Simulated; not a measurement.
**How much do the gradients of SiS2 with an S vacancy depend on the method?**

Cell: a supercell of SiS2 (space group P2_1/c) built from a Materials Project structure (computed, not necessarily an observed phase), with the ions relaxed around the defect (PBE).

```xyz
23
Lattice="-1.4298 7.9469 5.7031 4.9942 0.0000 5.7031 6.4240 7.9469 0.0000" Properties=species:S:1:pos:R:3 pbc="T T T"
Si    5.9995   11.3054    3.9713
Si    4.9500   10.9335    9.1696
Si    4.4015    6.8433    5.0565
Si    9.3253   14.7215   10.6939
Si    5.1534    5.0940    2.2336
Si    3.6180    5.0571    7.8353
Si    0.6468    1.0391   -0.0396
Si    5.5614    8.8816    6.4618
S     0.6156    4.9042    3.0490
S     5.7588   12.8233    8.6151
S    10.0139    8.7975    5.4199
S     3.5918    8.7561    5.6777
S     4.3602    3.1777    2.8039
S     9.2489   11.0676    8.5814
S     6.3821    6.9979    5.8870
S    -0.0463    7.0544    5.7726
S     5.9128    9.1119    8.5767
S     3.4060   13.0034    5.7917
S     3.3929    5.0477    5.7228
S     4.1729    6.8618    2.9199
S     2.6150    6.7868    8.5711
S     6.8328   10.5130    5.6731
S     6.6587    2.8353    5.6682
```

Atom numbers follow the list; atoms alike are taken as one site, whose name carries the number of the first.

First run. Computed with an electronic-structure code: DFT, PBE, plane waves and PAW, scalar-relativistic, 420 eV cutoff, Γ-centred 3×3×3 k-points, Fermi–Dirac smearing 0.01 eV, cell charge +2.

```csv
site,atom,V_zz (10²¹ V/m²),η
Si1,1,7.94,0.29
Si3,3,-0.81,1.00
Si4,4,2.07,0.89
Si5,5,-1.08,0.95
Si7,7,9.18,0.20
Si8,8,2.26,0.43
S11,11,-10.76,0.60
S14,14,-12.86,0.68
S17,17,-12.64,0.79
S19,19,-14.74,0.70
S20,20,-14.36,0.66
S21,21,-14.75,0.67
S22,22,11.91,0.91
S23,23,-17.30,0.39
```

Second run. The same atoms and settings, except that the functional is r2SCAN and the cutoff is 500 eV.

Q: What does the second run give?

A: 

```tsv
site	atom	V_zz	η	change of V_zz
Si1	1	8.22	0.28	+0.28
Si3	3	0.84	0.96	–
Si4	4	2.14	0.88	+0.07
Si5	5	-1.12	0.90	-0.04
Si7	7	9.48	0.20	+0.30
Si8	8	2.29	0.42	+0.03
S11	11	-10.76	0.59	0.00
S14	14	-12.70	0.68	+0.16
S17	17	-12.58	0.80	+0.06
S19	19	-14.51	0.71	+0.23
S20	20	-14.07	0.67	+0.29
S21	21	-14.53	0.68	+0.22
S22	22	11.71	0.88	-0.20
S23	23	-17.12	0.39	+0.18
```

The largest change of V_zz along a kept axis is on Si7, from 9.18 to 9.48. In per cent, |V_zz| changes by +1 to +3 on Si, -2 to 0 on S (all sites that start above 0.5, bar those whose gradient vanishes or changes sign or whose main axis turns by over 40°). On Si3 the largest principal value lies along another axis in the second run, so the two V_zz can't be compared directly. The table leaves out 9 of the 23 sites, with |V_zz| up to 13.73; their tensors move by 0.21 at most along any direction. The statements above cover all sites.

The defect repeats with the cell of 23 atoms, so it feels its images: sites between two images don't show the values beside a lone defect, and zeros or small values of η there can come from the images' arrangement. S and Si carry a gradient in the pure host already, so the values there aren't the defect's effect alone. A uniform background compensates the cell's charge.

Run times: of two timed runs behind this (inputs of 23 atoms), the shorter took 3.7 min of wall time and the longer 8.1 min, on one thread of Arm Neoverse V2. Launch command: `dft run input.yaml --threads 1 --pin off --max-ram 3072MiB --backend cpu --events-out ev --progress --plain --runs-dir out`. The machines were shared with other jobs. The program was a development build.
